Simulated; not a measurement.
The system is BaCo2As2.

```
CELL_PARAMETERS angstrom
-2.00097 2.00097 6.19561
2.00097 -2.00097 6.19561
2.00097 2.00097 -6.19561
ATOMIC_POSITIONS crystal
Ba 0.00000 0.00000 0.00000
As 0.34292 0.34292 0.00000
As 0.65708 0.65708 0.00000
Co 0.25000 0.75000 0.50000
Co 0.75000 0.25000 0.50000
```

The cell is a database's computed one.

```yaml
Program: an electronic-structure code
Task: relaxation of cell and atoms
Functional: BLYP
Dispersion: D4
Potentials_or_basis: built-in PAW
Cutoff: "420 eV (not typed: the program's choice for these potentials)"
k_mesh: 9 × 9 × 9
Occupations: fermi-dirac, width 0.05 eV
Spin: collinear spin, ferromagnetic start
Starting_moments: "[0.0, 0.0, 0.0, 2.0, 2.0] μB"
```

At the start: volume 19.85 Å³/atom.

Task: Where does the relaxation end?

Result: It ends after 7 steps and the volume is 19.68 Å³/atom (-0.8 %); space group I4/mmm (No. 139, to 0.05 Å); moment 0.89 μB per cell.

The path:
```
step  energy change (eV)  largest force (eV/Å)  volume (Å³)
   1              0.0000                0.7620        99.23
   2             -0.0465                0.1101        97.25
   3             -0.0565                0.0057        98.16
   4             -0.0591                0.0174        98.56
   5             -0.0594                0.0068        98.49
   6             -0.0594                0.0002        98.41
   7             -0.0595                0.0003        98.41
```

Final structure:
```
Ba As Co
1.0
    -1.96872    1.96872    6.34752
     1.96872   -1.96872    6.34752
     1.96872    1.96872   -6.34752
Ba As Co
1 2 2
Direct
  0.00000 0.00000 0.00000
  0.34856 0.34856 0.00000
  0.65144 0.65144 0.00000
  0.25000 0.75000 0.50000
  0.75000 0.25000 0.50000
```

Caveat: the plane-wave basis is chosen anew once the cell has moved, so the energies of steps on either side of that aren't comparable; the PAW data sets come from PBE, with cores solved anew for the run's functional, which leaves a small shift of forces and pressure.

Timing: the BLYP+D4 cell relaxation behind this (5 atoms in its input) took 66 s (wall time) on 2 threads of AMD EPYC 9R45 (Zen 5), with a peak memory of 0.85 GiB. The command was `dft run input.yaml --threads 2 --pin off --max-ram 5632MiB --backend cpu --events-out ev --progress --plain --runs-dir out`. The host was shared with other jobs. The program was a development build.
